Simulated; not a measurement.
# SbICl2F6: field gradients at two levels of theory

Cell: a structure deposited in the COD, ions relaxed with PBE at fixed cell.

```cif
data_SbICl2F6
_symmetry_space_group_name_H-M 'Cmce'
_symmetry_Int_Tables_number 64
_cell_length_a 10.7510
_cell_length_b 12.0870
_cell_length_c 12.9820
_cell_angle_alpha 90.000
_cell_angle_beta 90.000
_cell_angle_gamma 90.000
loop_
_atom_site_label
_atom_site_type_symbol
_atom_site_symmetry_multiplicity
_atom_site_Wyckoff_symbol
_atom_site_fract_x
_atom_site_fract_y
_atom_site_fract_z
Sb Sb 8 f 0.5000 0.7038 0.9391
I I 8 e 0.2500 0.0891 0.2500
Cl Cl 16 g 0.1615 0.9636 0.3617
F17 F 8 f 0.5000 0.8482 0.9996
F21 F 16 g 0.6285 0.6577 0.0304
F29 F 16 g 0.6260 0.7566 0.8417
F37 F 8 f 0.5000 0.5658 0.8684
```

One atom of each set is listed; the run and its k-mesh use a cell of 40 atoms with edges of 8.09, 8.09, 12.98 Å.

First run. Level of theory: DFT, PBE, plane waves and PAW, scalar-relativistic, 420 eV cutoff, Γ-centred 3×3×2 k-points, Fermi–Dirac smearing 0.02 eV.

```json
{"site": "Sb", "V_zz (10²¹ V/m²)": "-4.00", "η": "0.35"}
{"site": "I", "V_zz (10²¹ V/m²)": "-184.1", "η": "0.18"}
{"site": "Cl", "V_zz (10²¹ V/m²)": "41.5", "η": "0.23"}
{"site": "F17", "V_zz (10²¹ V/m²)": "16.63", "η": "0.03"}
{"site": "F21", "V_zz (10²¹ V/m²)": "17.23", "η": "0.02"}
{"site": "F29", "V_zz (10²¹ V/m²)": "16.79", "η": "0.11"}
{"site": "F37", "V_zz (10²¹ V/m²)": "17.48", "η": "0.03"}
```

Second run. The same atoms and settings, except that the gradients are read without the response of the frozen cores to their surroundings (frozen_core: stored), which the first run includes.

Question: What does the second run give?

Answer: 

```json
{"site": "Sb", "V_zz": "-3.57", "η": "0.35", "change of V_zz": "+0.43"}
{"site": "I", "V_zz": "-178.0", "η": "0.18", "change of V_zz": "+6.05"}
{"site": "Cl", "V_zz": "40.9", "η": "0.23", "change of V_zz": "-0.63"}
{"site": "F17", "V_zz": "17.01", "η": "0.03", "change of V_zz": "+0.38"}
{"site": "F21", "V_zz": "17.62", "η": "0.02", "change of V_zz": "+0.39"}
{"site": "F29", "V_zz": "17.17", "η": "0.11", "change of V_zz": "+0.38"}
{"site": "F37", "V_zz": "17.88", "η": "0.03", "change of V_zz": "+0.40"}
```

The largest change of V_zz is on I, from -184.1 to -178.0. In per cent, |V_zz| changes by -11 on Sb, -3 on I, -2 on Cl, +2 on F (all sites that start above 0.5).

Without spin–orbit coupling the gradients at and beside I can be off by some per cent, at some sites by more.
For the first run: With these PAW files V_zz is typically within 2 to 3 % of all-electron values, but misses above 10 % occur on Sb.

Timing: of two timed runs behind this (inputs of 40 atoms), the shorter took 51 s of wall time and the longer 3.3 min, on 4 threads of Arm Neoverse V2. Launch command: `dft run input.yaml --threads 4 --pin off --max-ram 8192MiB --backend cpu --events-out ev --progress --plain --runs-dir out`. The hosts were shared with other jobs. The program was a development build.
